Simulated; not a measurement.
What is wrong with this input? (Ga₂AsP)

Intended: Ga₂AsP, r2SCAN, plane waves and PAW. The input:

```yaml
crystal:
  lattice:
    - [1.965109438, 1.134556463, 6.4172648725]
    - [-1.965109438, 1.134556463, 6.4172648725]
    - [0.0, -2.2691129261, 6.4172648725]
  atoms:
    - { symbol: Ga, position: [0.9975557, 0.9975557, 0.9975557] }
    - { symbol: Ga, position: [0.50249104, 0.50249104, 0.50249104] }
    - { symbol: P, position: [0.62501978, 0.62501978, 0.62501978] }
    - { symbol: As, position: [0.12493347, 0.12493347, 0.12493347] }
total_charge: 1
basis:
  ecutwfc: 500
kpoints:
  mp_grid: { grid: [12, 12, 12] }
hamiltonian:
  xc: r2scan
scf:
  occupations: { method: fixed }
output:
  forces: true
  stress: true
  eigenvalues: true
```

Command:

```bash
dft run input.yaml --threads 1 --pin off --max-ram 2560MiB --backend cpu --events-out ev --progress --plain --runs-dir out
```

From the log:

```text
Error: inconsistent input (scf.occupations.method, magnetization): a σ = 0 step fill (method: fixed, or a smearing width below the step floor) cannot realise an odd electron count (45) without a locked total moment — the per-k integer fill puts the same N_el/2 bands in each spin channel …
```

Question: What is wrong, and how is it cured?

Answer: The fault is a charge on a gapped cell under fixed occupations. An odd number of electrons can't fill whole bands in two equal spin channels. The cure is a smearing, or a spin lock.

The change to the input:

```diff
 scf:
-  occupations: { method: fixed }
+  occupations: { method: gaussian, width: 0.05 }
```

The mended run converges, with a largest force of 0.368 eV/Å, no gap.

The mended run took 94 s on 1 thread of AMD EPYC 7R43 64-Core Processor (Zen 3) (shared host), peak memory 0.85 GiB.